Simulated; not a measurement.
## HgH₂SeO₅: ²⁰¹Hg nuclear quadrupole resonance

Cell: a COD entry, ions relaxed with PBE at fixed cell.

```cif
data_HgH2SeO5
_symmetry_space_group_name_H-M 'P2_1/c'
_symmetry_Int_Tables_number 14
_cell_length_a 7.7446
_cell_length_b 7.7174
_cell_length_c 8.2481
_cell_angle_alpha 90.000
_cell_angle_beta 119.960
_cell_angle_gamma 90.000
loop_
_atom_site_label
_atom_site_type_symbol
_atom_site_symmetry_multiplicity
_atom_site_Wyckoff_symbol
_atom_site_fract_x
_atom_site_fract_y
_atom_site_fract_z
Hg Hg 4 e 0.2009 0.2325 0.2598
H5 H 4 e 0.4188 0.0669 0.6235
H9 H 4 e 0.2053 0.9779 0.5251
Se Se 4 e 0.2640 0.6175 0.5181
O17 O 4 e 0.2727 0.0938 0.5468
O21 O 4 e 0.4504 0.6940 0.4975
O25 O 4 e 0.3534 0.5083 0.7210
O29 O 4 e 0.1067 0.4894 0.3416
O33 O 4 e 0.1162 0.7800 0.5131
```

One atom of each set is listed.

The numbers come from a DFT calculation (PBE, plane waves and PAW, scalar-relativistic, 420 eV cutoff, Γ-centred 4×3×3 k-points, Fermi–Dirac smearing 0.02 eV).

²⁰¹Hg: I = 3/2, Q = 387.0 mb (year-2017 value). Static lattice, zero field.

**Question.** Predict the zero-field ²⁰¹Hg lines of each site.

**Answer.** For I = 3/2 there is one line, ν = (|C_Q|/2)(1 + η²/3)^½.

```tsv
site	atoms	V_zz (10²¹ V/m²)	C_Q (MHz)	η	line frequencies (MHz)
Hg	4	11.78	110	0.69	59.4
```

Spin–orbit coupling is left out, which by the program's warning shifts gradients at and beside heavy atoms such as Hg by some per cent, and by up to a factor of two.

Time and hardware: the run behind this (36 atoms in its input) needed 3.2 min on 4 threads of Arm Neoverse V2. Launch command: `dft run input.yaml --threads 4 --pin off --max-ram 8192MiB --backend cpu --events-out ev --progress --plain --runs-dir out`. The host was shared with other jobs. The program was a development build.
